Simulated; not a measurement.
The system is BaAs2Rh2.

```
Ba Rh As
1.0
    -2.03061    2.03061    6.53015
     2.03061   -2.03061    6.53015
     2.03061    2.03061   -6.53015
Ba Rh As
1 2 2
Direct
  0.00000 0.00000 0.00000
  0.25000 0.75000 0.50000
  0.75000 0.25000 0.50000
  0.64524 0.64524 0.00000
  0.35476 0.35476 0.00000
```

The cell is a database's computed one.

- Program: an electronic-structure code
- Task: relaxation of cell and atoms
- Functional: PBEsol
- Dispersion: D4
- Potentials or basis: built-in PAW
- Cutoff: 420 eV (not typed: the program's choice for these potentials)
- k mesh: 9 × 9 × 9
- Occupations: fermi-dirac, width 0.05 eV
- Spin: no spin polarisation

At the start: volume 21.54 Å³/atom.

Where does the relaxation end?

It ends after 6 steps and the volume is 20.13 Å³/atom (-6.5 %); space group I4/mmm (No. 139, to 0.05 Å).

The path:
| step | energy change (eV) | largest force (eV/Å) | volume (Å³) |
| --- | --- | --- | --- |
| 1 | 0.0000 | 0.0499 | 107.71 |
| 2 | -0.0773 | 0.3746 | 97.21 |
| 3 | -0.1226 | 0.0327 | 101.21 |
| 4 | -0.1237 | 0.0003 | 100.71 |
| 5 | -0.1238 | 0.0007 | 100.67 |
| 6 | -0.1223 | 0.0011 | 100.67 |

Final structure:
```cif
data_structure
_symmetry_space_group_name_H-M 'P 1'
_symmetry_Int_Tables_number 1
_cell_length_a 6.9161
_cell_length_b 6.9161
_cell_length_c 6.9161
_cell_angle_alpha 146.443
_cell_angle_beta 146.443
_cell_angle_gamma 48.190
_cell_volume 100.67
loop_
_atom_site_label
_atom_site_type_symbol
_atom_site_fract_x
_atom_site_fract_y
_atom_site_fract_z
_atom_site_occupancy
Ba1 Ba 0.00000 0.00000 0.00000 1
Rh1 Rh 0.25000 0.75000 0.50000 1
Rh2 Rh 0.75000 0.25000 0.50000 1
As1 As 0.64058 0.64058 0.00000 1
As2 As 0.35942 0.35942 0.00000 1
```

Caveat: the plane-wave basis is chosen anew once the cell has moved, so the energies of steps on either side of that aren't comparable; pairwise dispersion overbinds metals, which lowers pressure and volume; the PAW data sets come from PBE, with cores solved anew for the run's functional, which leaves a small shift of forces and pressure.

Run time: the PBEsol+D4 cell relaxation behind this (5 atoms in its input) needed 26 s of wall time on 2 threads of AMD EPYC 9R45 (Zen 5), with a peak memory of 0.7 GiB. Launch command: `dft run input.yaml --threads 2 --pin off --max-ram 5632MiB --backend cpu --events-out ev --progress --plain --runs-dir out`. The host was shared with other jobs. The program was a development build.
